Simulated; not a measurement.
Clean, relaxed (001) surface of Cu, space group P6_3/mmc (No. 194) (top face towards +c; atoms held fixed, by place in the list: 1, 2):

```yaml
crystal:
  lattice:
    - [2.53050, 0.00000, 0.00000]
    - [-1.26525, 2.19148, 0.00000]
    - [0.00000, 0.00000, 25.25971]
  atoms:
    - { symbol: Cu, position: [0.66667, 0.33333, 0.33650] }
    - { symbol: Cu, position: [0.33333, 0.66667, 0.41825] }
    - { symbol: Cu, position: [0.66667, 0.33333, 0.49950] }
    - { symbol: Cu, position: [0.33333, 0.66667, 0.58076] }
    - { symbol: Cu, position: [0.66667, 0.33333, 0.66184] }
```

Theory: DFT r2SCAN, scalar-relativistic, plane waves, PAW. Plane waves to 500 eV, a k mesh through Γ of 12×12×1 on the computed 5-atom cell and Gaussian smearing (0.10 eV); no spin polarisation. The cell repeats along c with a dipole correction in the vacuum.

The adsorption energy is E(slab + adsorbate) − E(slab) − E(free adsorbate, spin-polarised where open-shell). With the adsorbate the cell is lengthened along c to keep the vacuum.

Task: F (atom) is put on the top face (one adsorbate per 5.5 Å²) at each of these sites and relaxed. Order them from strongest to weakest binding.
A. hollow (Cu-Cu-Cu) at (0.00, 0.00)
B. top (Cu) at (0.67, 0.33)

Result: A (-3.21 eV), B (-2.23 eV).

Each end is the local minimum or symmetric point that its start leads to. This isn't the usual crystal structure of Cu.

For at least one of the starts the bottom face's work function also shifts by over 0.1 eV: the slab is too thin to screen the adsorbate, so the work functions aren't converged with thickness.

Spin polarisation was left out, and a magnetic state may lie lower.

Wall-clock times, where recorded: r2SCAN relaxation (3 runs, 5 to 6 atoms), 20 to 43 s each on 2 threads of AMD EPYC 9R45 (Zen 5); r2SCAN cell relaxation (2 atoms), 46 s on one thread of AMD EPYC 7R43 (Zen 3); r2SCAN single point, 14 min on 8 threads (processor not recorded). The times give a sense of scale, and aren't a controlled comparison. Some hosts were shared with other jobs. The program was a development build.
